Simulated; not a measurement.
# AgPt3 (Pm-3m): reference runs

Reference runs on AgPt3: the cell as given and a disturbed copy, then over a range of volumes.

Everything below comes from runs of the program. Logs are shortened: lines on timing, memory, paths and dates and some standing lists are left out, and cuts for length are marked.

### 1 The structure

It takes space group Pm-3m (No. 221, cubic). The conventional cell has a = 3.900 Å, b = 3.900 Å, c = 3.900 Å, α = 90.00°, β = 90.00°, γ = 90.00°. Around Pt (site symmetry 4/mmm) lie 8 Pt at 2.76 Å and 4 Ag at 2.76 Å. Ag (site symmetry m-3m) is surrounded by 12 Pt at 2.76 Å.

### 2 Single point, PBE

input.yaml

```yaml
crystal:
  lattice:
    - [3.9, 0.0, 0.0]
    - [0.0, 3.9, 0.0]
    - [0.0, 0.0, 3.9]
  atoms:
    - { symbol: Pt, position: [0.5, 0.5, 0.0] }
    - { symbol: Pt, position: [0.5, 0.0, 0.5] }
    - { symbol: Pt, position: [0.0, 0.5, 0.5] }
    - { symbol: Ag, position: [0.0, 0.0, 0.0] }
hamiltonian:
  xc: pbe
  pseudopotentials: { kind: paw }
kpoints:
  mp_grid: { grid: [7, 7, 7] }
scf:
  occupations: { method: fermi_dirac, width: 0.05 }
output:
  forces: true
  stress: true
  eigenvalues: true
```

Potentials or basis: built-in PAW.

On the command line:

```console
> dft run input.yaml --threads 2 --pin off --max-ram 5120MiB --backend cpu --events-out ev --progress --plain --runs-dir out
```

Output:

```text
Warning: RAYON_NUM_THREADS=2 ignored (pool sized by the plan → 2); use --threads N
Engine: dft, aarch64-unknown-linux-gnu
Pseudopotentials: kind: paw
Pseudopotential: Pt, paw, valence charge 18, recommended cutoff 420 eV (normal), Pt.paw
Pseudopotential: Ag, paw, valence charge 19, recommended cutoff 420 eV (normal), Ag.paw
Functional definition: PBE
  parameter kappa = 0.804
  parameter beta = 0.06672455060314922
  exchange = pbe_x(kappa = kappa, mu = beta*pi^2/3)
  correlation = pbe_c(beta = beta)
Crystal: 4 atoms, lattice volume = 59.319 Å³
Basis set: ecut = 420 eV, 1189 PW (Γ), exchange–correlation on 54×54×54 points (8 copies of the dense FFT grid, shifted against one another)
Bands: 44, of which v1, the nominal top of the filled ones, is band 37 counted from 1 (36 counted from 0)
Symmetry: 48 space group operations
Space group: Pm-3m (ITA 221), of the structure as read, at distance tolerance 3.9e-5 Å
k-points: 20 of 343
Non-local potential: Pt, projectors of the file, l = 0: 3, l = 1: 2, l = 2: 2, l = 3: 1
Non-local potential: Ag, projectors of the file, l = 0: 3, l = 1: 2, l = 2: 2, l = 3: 1
PAW form: soft (Blöchl's): semilocal exchange-correlation on the pseudo side does not see the compensation charge
PAW one-centre angular grid: Pt, 590 points (default); XC on 64 Gauss nodes
PAW one-centre angular grid: Ag, 590 points (default); XC on 64 Gauss nodes
Initial density: superposition of atomic densities (neutral atoms: chi_scale 0, normalization atom), corrected by the library's trained network
Initial wavefunctions: pseudopotential atomic-orbital guess
Functional: x = pbe(κ = 0.804, μ = 0.2195149727645171), c = pbe(β = 0.06672455060314922)
SCF iter   1: F=—  HF=-45159.276507 eV  |F-HF|=—  |Δ(HF+E_count)|=         —  Δρ=5.05e-3  dr2=9.96e-3  ethr=1.77e-3  ⟨swp⟩=5.9  Hψ=2905  notcnv=0  defer=1
preconditioner: auto → Kerker (q_TF=auto, 2.824 Å⁻¹)  [metal: Δε(μ)=0.077 eV  Ē_g=9.730 eV  σ=0.050 eV  W_gap=0.34  n_scr=26 (ndim 8)  ℏωp=30.9 eV  f_vac=0.000  D(μ)=2.54/eV (n_scr^D=18)]
SCF iter   2: F=—  HF=-45159.279552 eV  |F-HF|=—  |Δ(HF+E_count)|=   3.04e-3  Δρ=2.65e-3  dr2=3.18e-3  ethr=1.36e-5  ⟨swp⟩=2.1  Hψ=1390  notcnv=0  defer=8
SCF iter   3: F=—  HF=-45159.279381 eV  |F-HF|=—  |Δ(HF+E_count)|=   1.70e-4  Δρ=3.64e-4  dr2=1.32e-4  ethr=4.36e-6  ⟨swp⟩=2.2  Hψ=1154  notcnv=0  defer=8
SCF iter   4: F=—  HF=-45159.279344 eV  |F-HF|=—  |Δ(HF+E_count)|=   3.79e-5  Δρ=1.10e-4  dr2=1.15e-5  ethr=1.81e-7  ⟨swp⟩=2.4  Hψ=1346  notcnv=0  defer=8
SCF iter   5: F=—  HF=-45159.279363 eV  |F-HF|=—  |Δ(HF+E_count)|=   1.98e-5  Δρ=2.90e-5  dr2=5.21e-7  ethr=1.57e-8  ⟨swp⟩=2.1  Hψ=1189  notcnv=0  defer=8
SCF iter   6: F=-45159.279363 eV  HF=-45159.279363 eV  |F-HF|=1.37e-8  |Δ(HF+E_count)|=   7.58e-8  Δρ=6.86e-6  dr2=3.38e-8  ethr=1.37e-10  ⟨swp⟩=7.5  Hψ=3422  notcnv=0
SCF 1 converged in 6 iterations: F = -45159.279363 eV  dr2 = 3.38e-8
SCF converged after 6 iterations
Free energy (F): -45159.279363 eV
Harris-Foulkes:  -45159.279363 eV  (|F-HF|=1.37e-8)
Internal energy: -45159.257347 eV  (E = F + TS)
E sigma→0 (E₀):  -45159.268355 eV
Entropy (-TS):   -0.022016 eV (-5.504 meV/atom)
Fermi energy:    22.948023 eV
--- Per-component energies (eV) ---
  E_band       = -532.809023
  E_kinetic    = 2448.330246
  E_local      = -6304.407073  (includes V_loc(G=0)·N_el)
  E_nonlocal   = 679.993996
  E_hartree    = 2534.033826
  E_xc         = -973.671724
  E_vxc        = -1148.178084  (∫ρ·V_xc dr)
  E_paw        = -32264.048561  (= ΣΔE_a)
  E_vpaw       = -1276.620314  (= ΣTr[D̂ρ^β])
  E_aug_tail   = 0.000849  (compensation charges beyond the density's cutoff)
  E_ewald      = -11279.488907
  E_smearing   = -0.022016  (= −TS)
  E_closure    = -0.000000  (closes the sum)
  Σ components = -45159.279363   (vs F -45159.279363, Δ=0.00e0)
--- Forces (eV/Å), atoms counted from 1 ---
  atom   1  Pt     0.00000000    -0.00000000     0.00000000
  atom   2  Pt     0.00000000    -0.00000000     0.00000000
  atom   3  Pt     0.00000000     0.00000000     0.00000000
  atom   4  Ag     0.00000000    -0.00000000     0.00000000
  max |Σ_I F_I| component: 2.18e-28 eV/Å
--- Stress (GPa, compression-positive) ---
       18.726281       0.000000       0.000000
        0.000000      18.726281       0.000000
        0.000000       0.000000      18.726281
  P = ⅓ Tr σ = 18.7263 GPa (187.263 kbar)
--- Band table (eV; the first three rows and the last of 20) ---
  k-point 0: bands = ["-75.3728", "-75.3364", "-75.3364", "-69.0421", "-32.5352", "-32.5352", "-32.5352", "-29.7908", "-29.7908", "-29.7908", "-29.5376", "-29.5376", "-29.5376", "-29.4451", "-29.4451", "-29.4451", "13.0677", "15.7860", "15.7860", "15.9615", "16.2166", "16.2166", "16.2166", "18.7619", "18.7619", "18.7619", "20.4365", "20.4365", "22.2442", "22.2442", "22.2442", "22.4046", "22.4046", "23.1776", "23.6396", "23.6396", "23.6396", "24.8155", "24.8155", "24.8155", "31.6169", "31.6169", "33.1255", "34.3147"]
  k-point 1: bands = ["-75.3712", "-75.3380", "-75.3364", "-69.0421", "-32.5347", "-32.5347", "-32.5346", "-29.7824", "-29.7824", "-29.7759", "-29.5403", "-29.5403", "-29.5383", "-29.4631", "-29.4519", "-29.4519", "13.3365", "15.9073", "15.9639", "16.1375", "16.3195", "16.3752", "16.3752", "18.6158", "18.8748", "18.8748", "20.2559", "20.4833", "21.5700", "21.5700", "22.1175", "22.2281", "22.3284", "22.8482", "22.8482", "22.9438", "23.6240", "23.6403", "26.1475", "26.1475", "31.3597", "31.7771", "33.9337", "34.2540"]
  k-point 2: bands = ["-75.3669", "-75.3423", "-75.3364", "-69.0421", "-32.5336", "-32.5336", "-32.5333", "-29.7613", "-29.7613", "-29.7338", "-29.5484", "-29.5484", "-29.5398", "-29.5121", "-29.4669", "-29.4669", "14.0989", "16.1533", "16.4218", "16.6136", "16.6267", "16.8410", "16.8410", "18.2246", "19.1347", "19.1347", "19.7625", "20.3317", "20.3317", "20.6157", "21.3150", "21.6770", "21.9574", "21.9574", "21.9906", "22.1956", "22.4809", "23.6419", "28.1099", "28.1099", "30.8581", "31.1260", "33.4241", "33.4241"]
  k-point 19: bands = ["-75.3496", "-75.3478", "-75.3478", "-69.0421", "-32.5384", "-32.5384", "-32.5376", "-29.9317", "-29.6969", "-29.6943", "-29.6943", "-29.5205", "-29.5205", "-29.4273", "-29.4273", "-29.4259", "15.6032", "15.7198", "15.7198", "16.2725", "18.1901", "18.1901", "18.5365", "18.7352", "18.7352", "19.1327", "19.1327", "19.3193", "20.8880", "21.2372", "21.2372", "21.6697", "22.0482", "22.0482", "22.4839", "22.4839", "23.1994", "23.5617", "24.0443", "24.0443", "28.5697", "28.5697", "29.2739", "30.5863"]
```

It took 1.1 s on 2 threads of Arm Neoverse V2, shared host; peak memory 0.33 GiB.

Results:

```
Free energy            : -45159.2794 eV
Pressure               : 18.7 GPa
Band gap on the k mesh : none (metal or under the smearing width)
```

Levels at points of the mesh, in eV from the Fermi level:
| k point | band 33 | band 34 | band 35 | band 36 | band 37 | band 38 | band 39 | band 40 |
| --- | --- | --- | --- | --- | --- | --- | --- | --- |
| (0.00, 0.00, 0.00) | -0.54 | 0.23 | 0.69 | 0.69 | 0.69 | 1.87 | 1.87 | 1.87 |

Caveat: so large a pressure means that the cell lies far from this level's equilibrium, or that cutoff or potentials fall short. The run has no spin-orbit coupling, so splittings on Pt are missing.

### 3 Single point, PBE (atoms moved at random, drawn with an rms of 0.05 Å)

input.yaml

```yaml
crystal:
  lattice:
    - [3.9, 0.0, 0.0]
    - [0.0, 3.9, 0.0]
    - [0.0, 0.0, 3.9]
  atoms:
    - { symbol: Pt, position: [0.49508, 0.497794, -0.006505] }
    - { symbol: Pt, position: [0.503467, -0.005784, 0.507723] }
    - { symbol: Pt, position: [0.002952, 0.49218, 0.500196] }
    - { symbol: Ag, position: [-0.009533, -0.001312, -0.007274] }
hamiltonian:
  xc: pbe
  pseudopotentials: { kind: paw }
kpoints:
  mp_grid: { grid: [7, 7, 7] }
scf:
  occupations: { method: fermi_dirac, width: 0.05 }
output:
  forces: true
  stress: true
  eigenvalues: true
```

Potentials or basis: built-in PAW.

On the command line:

```console
> dft run input.yaml --threads 2 --pin off --max-ram 5120MiB --backend cpu --events-out ev --progress --plain --runs-dir out
```

Output:

```text
Warning: RAYON_NUM_THREADS=2 ignored (pool sized by the plan → 2); use --threads N
[... 1 set-up line as earlier in the session ...]
[... 66 lines left out ...]
  k-point 1: bands = ["-75.3722", "-75.3394", "-75.3360", "-69.0441", "-32.5396", "-32.5367", "-32.5353", "-29.7869", "-29.7840", "-29.7766", "-29.5445", "-29.5411", "-29.5366", "-29.4635", "-29.4522", "-29.4517", "13.3359", "15.9024", "15.9578", "16.1328", "16.3111", "16.3727", "16.3750", "18.6137", "18.8643", "18.8773", "20.2467", "20.4767", "21.5587", "21.5665", "22.1104", "22.2248", "22.3278", "22.8364", "22.8471", "22.9540", "23.6367", "23.6495", "26.1463", "26.1485", "31.3538", "31.7697", "33.9025", "34.2677"]
  k-point 2: bands = ["-75.3678", "-75.3436", "-75.3362", "-69.0441", "-32.5384", "-32.5356", "-32.5342", "-29.7658", "-29.7628", "-29.7353", "-29.5545", "-29.5499", "-29.5368", "-29.5115", "-29.4671", "-29.4660", "14.0972", "16.1478", "16.4107", "16.5998", "16.6138", "16.8375", "16.8464", "18.2250", "19.1224", "19.1346", "19.7454", "20.3262", "20.3373", "20.6096", "21.3021", "21.6912", "21.9576", "21.9673", "22.0174", "22.1937", "22.4870", "23.6388", "28.0967", "28.1037", "30.8546", "31.1223", "33.4326", "33.4411"]
  k-point 171: bands = ["-75.3613", "-75.3462", "-75.3400", "-69.0441", "-32.5386", "-32.5358", "-32.5326", "-29.7983", "-29.6987", "-29.6515", "-29.6194", "-29.6104", "-29.5246", "-29.4942", "-29.4924", "-29.4719", "15.4691", "16.3648", "17.0300", "17.2949", "17.3270", "17.4091", "17.8039", "17.9126", "18.3928", "18.7793", "18.9579", "19.3654", "19.6487", "20.2398", "20.2690", "21.0184", "21.1965", "21.7057", "21.9661", "22.1690", "22.2833", "23.0342", "28.3363", "28.6215", "29.5499", "29.7473", "34.4378", "34.5483"]
```

Run time: 14 s. Hardware: 2 threads of Arm Neoverse V2, shared host; peak memory 0.54 GiB.

What came out:

| Quantity | Value |
| --- | --- |
| Free energy | -45159.2344 eV |
| Pressure | 19.2 GPa |
| Largest force | 0.911 eV/Å |
| Band gap on the k mesh | none (metal or under the smearing width) |

Forces on the atoms (eV/Å):
```
Pt   0.073 -0.066  0.597
Pt  -0.380  0.024 -0.828
Pt  -0.151  0.234 -0.421
Ag   0.458 -0.193  0.652
```

Levels at points of the mesh, in eV from the Fermi level:
| k point | band 34 | band 35 | band 36 | band 37 | band 38 | band 39 |
| --- | --- | --- | --- | --- | --- | --- |
| (0.00, 0.00, 0.00) | 0.21 | 0.68 | 0.69 | 0.69 | 1.87 | 1.88 |

[end of part 1 of 2]
